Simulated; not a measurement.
Hf3Ge:

```xyz
4
Lattice="-2.0940 2.0940 4.6381 2.0940 -2.0940 4.6381 2.0940 2.0940 -4.6381" Properties=species:S:1:pos:R:3 pbc="T T T"
Hf    0.0000    0.0000    4.6381
Hf    2.0940    0.0000    2.3190
Hf    0.0000    2.0940    2.3190
Ge    0.0000    0.0000    0.0000
```

The cell comes from a database or a generator and needn't be the stable form of this composition.

Program: an electronic-structure code. Alike in all runs: potentials or basis all-electron LAPW, scalar-relativistic; no spin polarisation; cell as given; k mesh 9 × 9 × 9; smearing fermi-dirac 0.05 eV.

**Question.** Order these runs on this cell by their pressure, lowest first.
A. level r2SCAN; cutoff (eV) 227; basis error allowed 0.002 eV/atom
B. level LDA; cutoff (eV) 227; basis error allowed 0.002 eV/atom
C. level PBEsol; cutoff (eV) 246; basis error allowed 0.001 eV/atom

**Answer.** B (-8.3 GPa), C (-4.6 GPa), A (-1.7 GPa).

Not every run made on this cell is shown here.

Wall time of the runs with 4 atoms in the input: PBEsol single point, 70 s; LDA band structure, 89 s; r2SCAN band structure, 1.7 min. They ran on 2 threads of Arm Neoverse V2. Each time covers all that its run computed. The hosts were shared, and the program was a development build.
